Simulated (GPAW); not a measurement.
Set up this calculation in GPAW 26.7.0, as an ASE script.

```yaml
Task: relaxation of cell and atoms
Functional: PBE
Potentials_or_basis: GPAW PAW data sets (gpaw-data 1.2.1)
Cutoff: 800 eV
Basis: pw
k_mesh: 11 × 11 × 11
Occupations: fermi-dirac, width 0.05 eV
Spin: no spin polarisation
Target_pressure: -2 GPa
Maxiter: 150
Optimizer: FIRE
Fmax: 0.02 eV/Å
Max_steps: 100
Target_pressure: -2 GPa
Convergence: density=1e-05 forces=0.0001
```

TiC:

```xyz
2
Lattice="0.0000 2.1657 2.1657 2.1657 0.0000 2.1657 2.1657 2.1657 0.0000" Properties=species:S:1:pos:R:3 pbc="T T T"
Ti    0.0000    0.0000    0.0000
C     2.1657    2.1657    2.1657
```

The cell is a database's computed one.

One way to write it, as run:

run.py

```python
from ase import Atoms
from ase.filters import FrechetCellFilter
from ase.io import write
from ase.optimize import FIRE
from ase.units import GPa
from gpaw import GPAW, PW

atoms = Atoms(['Ti', 'C'],
              cell=[[0.0, 2.1657188437, 2.1657188437],
                    [2.1657188437, 0.0, 2.1657188437],
                    [2.1657188437, 2.1657188437, 0.0]],
              scaled_positions=[[0.0, 0.0, 0.0],
                                [0.5, 0.5, 0.5]],
              pbc=True)

calc = GPAW(mode=PW(800),
            xc='PBE',
            kpts={'size': (11, 11, 11), 'gamma': True},
            occupations={'name': 'fermi-dirac', 'width': 0.05},
            nbands=18,
            convergence={'density': 1e-05, 'forces': 0.0001},
            maxiter=150,
            txt='gpaw.txt')
atoms.calc = calc
opt = FIRE(FrechetCellFilter(atoms, scalar_pressure=-2 * GPa), trajectory='relax.traj', logfile='-')
done = opt.run(fmax=0.02, steps=100)
calc.write('gs.gpw')
write('result.traj', atoms)
print('Converged:', done)
print('Cell:', atoms.cell.cellpar().round(4))
print('Volume:', round(atoms.get_volume(), 4))
print(atoms.get_scaled_positions().round(5))
```

Potentials or basis: GPAW PAW data sets (gpaw-data 1.2.1), pw.

Run with:

```sh
$ OMP_NUM_THREADS=1 python run.py
```

Results of the run:

The relaxed volume is 10.29 Å³/atom. The relaxed cell is a = 3.076 Å, b = 3.076 Å, c = 3.076 Å, α = 60.00°, β = 60.00°, γ = 60.00°. The space group after relaxing (to 0.05 Å) is Fm-3m (No. 225) and the energy change on relaxing (the enthalpy is what falls) is +0.1 meV/atom. The ionic steps are 7, the pressure after relaxing is -2.3 GPa and the band gap on the k mesh is none (metal or under the smearing width).

Caveat: the real-space grid changes only in steps as the cell moves.

Run time: 120 s on 1 thread of Arm Neoverse V1 (shared host), peak memory 0.24 GiB.
